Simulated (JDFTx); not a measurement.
HfS2:

```xyz
3
Lattice="3.6397 0.0000 0.0000 -1.8198 3.1520 0.0000 0.0000 0.0000 6.0556" Properties=species:S:1:pos:R:3 pbc="T T T"
Hf    0.0000    0.0000    0.0000
S     0.0000    2.1014    1.4294
S     1.8198    1.0507    4.6262
```

The cell is a database's computed one.

Program: JDFTx 1.7.0 (patched build). Alike in all runs: task single point; no spin polarisation; cell as given; cutoff (eV) 789; smearing fermi-dirac 0.05 eV.

Order these runs on this cell by their pressure, lowest first.
A. level PBEsol; potentials or basis PseudoDojo-SR-PBEsol-0.4.1-standard; k mesh 8 × 8 × 5
B. level PBE; potentials or basis PseudoDojo-SR-PBE-0.5-standard; k mesh 5 × 5 × 3
C. level LDA; potentials or basis PseudoDojo-SR-LDA-0.4.1-standard; k mesh 8 × 8 × 5

C (-4.6 GPa), A (-1.6 GPa), B (1.9 GPa).

Caveats: this functional lacks dispersion, which binds the layers, so the pressure and a relaxed spacing across them are unreliable (some runs).

Wall times with 3 atoms in the input: PBE single point, 61 s; LDA single point, 2.8 min; PBEsol single point, 2.8 min. They ran on one thread of Arm Neoverse V1. The times give a sense of scale, and aren't a controlled comparison. The hosts were shared, so the times are rough.
